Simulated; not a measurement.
Runs of the program on SnSeS. It takes space group P3m1 (No. 156, trigonal). Conventional cell: a = 3.760 Å, b = 3.760 Å, c = 6.364 Å, α = 90.00°, β = 90.00°, γ = 120.00°. Around Sn (site symmetry 3m) lie 3 S at 2.61 Å and 3 Se at 2.69 Å. Around Se (site symmetry 3m) lie 3 Sn at 2.69 Å. S (site symmetry 3m) has 3 Sn at 2.61 Å as nearest neighbours. The cell comes from a database or a generator and needn't be the stable form of this composition.

```csv
task,level,cell,points for each segment of the path,gap on the mesh (eV),pressure (GPa),relaxed volume (Å³/atom),largest force (eV/Å)
band structure,HSE06,as given,4,1.70,-0.9,-,0.23
relaxation of cell and atoms,PBE0,relaxed,-,2.44,0.0,(b),-
relaxation of cell and atoms,HSE06,relaxed,-,1.75,0.0,27.65,-
band structure,PBE0,as given,4,2.37,(a),-,0.25
```

Alike in all rows: potentials or basis built-in PAW; no spin polarisation; k mesh 6 × 6 × 4; cutoff (eV) 420; smearing fermi-dirac 0.05 eV.

**Question.** Estimate the missing entries.

**Answer.** (a) -1.0; (b) 27.69.

Caveats: spin-orbit coupling is left out, which moves the levels of the heavy elements; this functional lacks dispersion, which binds the layers, so the pressure and a relaxed spacing across them are unreliable; the PAW data sets come from PBE, with cores solved anew for the run's functional, which leaves a small shift of forces and pressure; the thresholds are loose for stress (some runs); the plane-wave basis is chosen anew once the cell has moved, so the energies of steps on either side of that aren't comparable (some runs).

A k mesh can miss the band edges, and the runs leave out spin-orbit coupling on Se, Sn.

Wall time of the runs with 3 atoms in the input: HSE06 band structure, 73 s; PBE0 band structure, 91 s; HSE06 cell relaxation, 4.2 min; PBE0 cell relaxation, 4.7 min. They ran on one NVIDIA H100 GPU, with 2 threads of AMD EPYC 7R13 (Zen 3). The times give a sense of scale, and aren't a controlled comparison. The hosts were shared with other jobs. The program was a development build.
